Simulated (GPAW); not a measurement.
# IrPt3 (Pm-3m) in GPAW: settings compared, part 2 of 2

GPAW 26.7.0. Earlier steps stand in the parts before.

### Step 4. Relaxation of cell and atoms, PBEsol+D3(BJ)

The input, run.py:

```python
from ase import Atoms
from ase.calculators.mixing import SumCalculator
from ase.filters import FrechetCellFilter
from ase.io import write
from ase.optimize import BFGS
from dftd3.ase import DFTD3
from gpaw import GPAW, PW, setup_paths

setup_paths.insert(0, '.')

atoms = Atoms(['Pt', 'Pt', 'Pt', 'Ir'],
              cell=[[3.951253, 0.0, 0.0],
                    [0.0, 3.951253, 0.0],
                    [0.0, 0.0, 3.951253]],
              scaled_positions=[[0.5, 0.5, 0.0],
                                [0.5, 0.0, 0.5],
                                [0.0, 0.5, 0.5],
                                [0.0, 0.0, 0.0]],
              pbc=True)

calc = GPAW(mode=PW(600),
            xc='PBEsol',
            kpts={'size': (6, 6, 6), 'gamma': True},
            occupations={'name': 'fermi-dirac', 'width': 0.05},
            nbands=54,
            convergence={'density': 1e-05, 'forces': 0.0001},
            maxiter=150,
            txt='gpaw.txt')
atoms.calc = SumCalculator([calc, DFTD3(method='pbesol', damping='d3bj')])
opt = BFGS(FrechetCellFilter(atoms), trajectory='relax.traj', logfile='-')
done = opt.run(fmax=0.02, steps=60)
calc.write('gs.gpw')
write('result.traj', atoms)
print('Converged:', done)
print('Cell:', atoms.cell.cellpar().round(4))
print('Volume:', round(atoms.get_volume(), 4))
print(atoms.get_scaled_positions().round(5))
```

Potentials or basis: PAW data sets generated in the run's folder for this functional, pw.

Command:

```sh
$ gpaw-setup -f PBEsol Ir Pt
$ OMP_NUM_THREADS=1 python run.py
```

gpaw.txt:

```text
__  _  _
 | _ |_)|_||  |
 |__||  | ||/\| - 26.7.0

Input parameters:
  mode=PW(ecut=600.0),
  convergence={'density': 1e-05, 'forces': 0.0001},
  kpts=MonkhorstPack(size=(6, 6, 6), gamma=True),
  maxiter=150,
  nbands=54,
  occupations=Occupations(name='fermi-dirac', width=0.05),
  xc=XC(name='PBEsol')

Diagonalizing LCAO Hamiltonian
Converting LCAO to pw mode
   .---------.
  /|         |
 * |         |
 |Pt         |
 | |         |
 | .--Pt-----.
 |/    Pt   /
 Ir--------*

Atoms  # Å, Bohr magnetons
|   | symbol |        x |        y |        z |    initial magnetic moments |
|---|--------|----------|----------|----------|-----------------------------|
| 0 |     Pt | 1.975626 | 1.975626 | 0.000000 | ( 0.0000,  0.0000,  0.0000) |
[... 868 lines left out ...]
|  0 |  E   |  1, 0, 0,  0, 1, 0,  0, 0, 1 |
|  1 |  σ   |  1, 0, 0,  0, 1, 0,  0, 0,-1 |
|  2 |  σ   |  1, 0, 0,  0, 0, 1,  0, 1, 0 |
|  3 |  C4  |  1, 0, 0,  0, 0, 1,  0,-1, 0 |
|  4 |  C4  |  1, 0, 0,  0, 0,-1,  0, 1, 0 |
|  5 |  σ   |  1, 0, 0,  0, 0,-1,  0,-1, 0 |
|  6 |  σ   |  1, 0, 0,  0,-1, 0,  0, 0, 1 |
|  7 |  C2  |  1, 0, 0,  0,-1, 0,  0, 0,-1 |
|  8 |  σ   |  0, 1, 0,  1, 0, 0,  0, 0, 1 |
[... 174 lines left out ...]
SCF iterations
|iter     | |      energy | eigst |  dens |force |
|---------|-|-------------|-------|-------|------|
|iter:   1| |  -31.893492 | -2.44 |       |      |
|iter:   2| |  -31.891815 | -4.88 | -2.37 |      |
|iter:   3| |  -31.886589c| -4.15 | -2.42 |      |
|iter:   4| |  -31.886430c| -4.73 | -3.12 |      |
|iter:   5| |  -31.886033c| -5.09 | -2.81 |      |
|iter:   6| |  -31.886150c| -5.23 | -3.47 |      |
|iter:   7| |  -31.886159c| -6.63 | -4.47 |      |
|iter:   8| |  -31.886160c| -7.72c| -4.88 |      |
|iter:   9| |  -31.886162c| -7.76c| -5.24c|      |
|iter:  10| |  -31.886162c| -8.26c| -6.38c|-23.49c|

Converged in 10 steps
Energy contributions relative to reference atoms: (reference = -1985054.654825)
[... 40 lines left out ...]
No gap
No difference between direct/indirect transitions

Stress tensor  # eV/Ang^3
|         x |         y |         z |
|-----------|-----------|-----------|
| -0.052420 |  0.000000 | -0.000000 |
|  0.000000 | -0.052420 |  0.000000 |
| -0.000000 |  0.000000 | -0.052420 |

Forces  # eV/Ang
|        x |        y |       z |
|----------|----------|---------|
|  0.00000 |  0.00000 | 0.00000 |  # Pt   0
| -0.00000 |  0.00000 | 0.00000 |  # Pt   1
| -0.00000 | -0.00000 | 0.00000 |  # Pt   2
|  0.00000 | -0.00000 | 0.00000 |  # Ir   3

# Writing to gs.gpw (mode='')
```

stdout:

```text
Step          Energy          fmax
BFGS:    0      -34.669125        1.864641
BFGS:    1      -34.798866        1.373163
BFGS:    2      -34.936564        0.189283
BFGS:    3      -34.938964        0.015575
Converged: True
Cell: [ 3.8614  3.8614  3.8614 90.     90.     90.    ]
Volume: 57.5736
[[0.5 0.5 0. ]
 [0.5 0.  0.5]
 [0.  0.5 0.5]
 [0.  0.  0. ]]
```

Wall time 78 s (1 thread of AMD EPYC 9R45 (Zen 5), shared host); peak memory 0.3 GiB.

What came out:

| Property | Result |
| --- | --- |
| Free energy | -34.9607 eV |
| Relaxed volume | 14.39 Å³/atom |
| Relaxed cell | a = 3.861 Å, b = 3.861 Å, c = 3.861 Å, α = 90.00°, β = 90.00°, γ = 90.00° |
| Space group after relaxing (to 0.05 Å) | Pm-3m (No. 221) |
| Energy gained by relaxing | 67.5 meV/atom |
| Ionic steps | 4 |
| Pressure after relaxing | -0.2 GPa |
| Band gap on the k mesh | none (metal or under the smearing width) |
| Dispersion energy per atom | -0.763 eV |

Step by step:
| step | energy change (eV) | largest force (eV/Å) | pressure (GPa) | volume (Å³) |
| --- | --- | --- | --- | --- |
| 1 | 0.0000 | 0.0000 | -19.37 | 61.69 |
| 2 | -0.1297 | 0.0000 | -14.55 | 60.47 |
| 3 | -0.2674 | 0.0000 | 2.12 | 57.19 |
| 4 | -0.2698 | 0.0000 | -0.17 | 57.57 |

Final structure:
```
CELL_PARAMETERS angstrom
3.86137 0.00000 0.00000
0.00000 3.86137 0.00000
0.00000 0.00000 3.86137
ATOMIC_POSITIONS crystal
Pt 0.50000 0.50000 0.00000
Pt 0.50000 0.00000 0.50000
Pt 0.00000 0.50000 0.50000
Ir 0.00000 0.00000 0.00000
```

Caveat: the real-space grid changes only in steps as the cell moves; pairwise dispersion overbinds metals, which lowers pressure and volume. The run has no spin-orbit coupling, so splittings on Ir, Pt are missing.

### Step 5. The runs side by side

| level | gap on the mesh (eV) | pressure (GPa) | relaxed volume (Å³/atom) |
| --- | --- | --- | --- |
| PBEsol | none | 0.0 | 14.77 |
| PBEsol+D3 | none | -0.2 | 14.39 |
| PBEsol+D3(BJ) | none | -0.2 | 14.39 |

Alike in all rows: task relaxation of cell and atoms; potentials or basis PAW data sets generated in the run's folder for this functional, pw; no spin polarisation; cell relaxed; k mesh 6 × 6 × 6; cutoff (eV) 600; smearing fermi-dirac 0.05 eV.

Caveats: the real-space grid changes only in steps as the cell moves; pairwise dispersion overbinds metals, which lowers pressure and volume (some runs).

Absolute energies hang on the potentials; compare differences alone.
